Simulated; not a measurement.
Input and command of a calculation (plane waves; scalar-relativistic PAW potentials unless the input names others):

```yaml
crystal:
  lattice:
    - [4.00773486, 0.0, 0.0]
    - [0.0, 4.00773486, 0.0]
    - [0.0, 0.0, 4.00773486]
  atoms:
    - { symbol: Sc, position: [0.0, 0.0, 0.0] }
    - { symbol: Pt, position: [0.0, 0.5, 0.5] }
    - { symbol: Pt, position: [0.5, 0.0, 0.5] }
    - { symbol: Pt, position: [0.5, 0.5, 0.0] }
basis:
  ecutwfc: 420
kpoints:
  mp_grid: { grid: [10, 10, 10] }
hamiltonian:
  xc: pbesol
scf:
  occupationss: { method: gaussian, width: 0.1 }
  max_iter: 80
output:
  forces: true
  eigenvalues: true
  stress: true
```

```bash
dft run input.yaml --threads 1 --pin off --max-ram 1331MiB --backend cpu --events-out ev --progress --plain --runs-dir out
```

Question: Will this input run?

Answer: The program refuses it, because of a misspelt key (the key scf.occupations typed as occupationss). With the key spelt rightly it is accepted.

Abridged log:
```
Error: YAML parse error: error: line 18 column 3: unknown field `occupationss`, expected one of max_iter, algorithm, n_extra_bands, self_checks, convergence, lower_state_search, omitted_lower_state_checks, lower_solution_reach, mixing, occupations, eigensolver, initial_density, exx
  --> <input>:18:3
   |
16 |   xc: pbesol
17 | scf:
18 |   occupationss: { method: gaussian, width: 0.1 }
   |   ^ unknown field `occupationss`, expected one of max_iter, algorithm, n_extra_bands, self_checks, convergence, lower_state_search, omitted_lower_state_checks, lower_solution_reach, mixing, occupations, eigensolver, initial_density, exx
19 |   max_iter: 80
20 | output:
   |
```